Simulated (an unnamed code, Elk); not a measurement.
**How settings move the results for Sb**

```yaml
crystal:
  lattice:
    - [3.36900, 0.00000, 0.00000]
    - [-1.68450, 2.91764, 0.00000]
    - [0.00000, 0.00000, 5.33000]
  atoms:
    - { symbol: Sb, position: [0.33333, 0.66667, 0.25000] }
    - { symbol: Sb, position: [0.66667, 0.33333, 0.75000] }
```

Atom numbers follow the list: Sb1, Sb2.

The cell is COD entry 1539203, as deposited and not checked against the literature; nothing was relaxed.

Spin–orbit coupling is left out, though it moves levels of the heavy atoms by tenths of an eV or more.

Sphere radii of the base run: Sb 2.60 bohr.

These are results of Elk 11.2.3 with local patches, DFT, PBE, all-electron APW+lo, Dirac cores, scalar-relativistic bands, not measurements.

Sampling and basis: a Γ-centred 11×11×6 k mesh, Fermi–Dirac smearing of 0.0544 eV, R·Kmax = 8 on the mean sphere radius, lmax = 10, no spin polarisation; the unnamed code's LAPW agrees with Elk's plain run of this crystal in finding no gap (where the two part, Elk's levels and gaps are left out). One setting is then changed at a time.

The energy still moves near the base value, so the base itself isn't converged in absolute energy; differences converge sooner.

```csv
rgkmax,free energy less the base's (meV/atom),Sb1 1s below the Fermi level (eV),charge in the sphere of Sb1 (e),loops,basis size at Γ
8.0 (base),0.0,30281.08,48.891,17,189
4,?,30280.19,48.730,17,53
4.5,2834,30280.43,48.790,17,65
5.5,1060,30280.78,48.861,16,85
7.5,?,30281.07,48.889,17,165
8.5,-27.6,30281.09,48.892,17,251
```

(1) Fill in "free energy less the base's (meV/atom)" for the row "7.5".

(2) Fill in "free energy less the base's (meV/atom)" for the row "4".

Answers

(1) 52.7.

(2) 4205.

Wall times with 2 atoms in the input: unnamed code, 31 s, on one thread. The times give a sense of scale. The unnamed code was a development build.
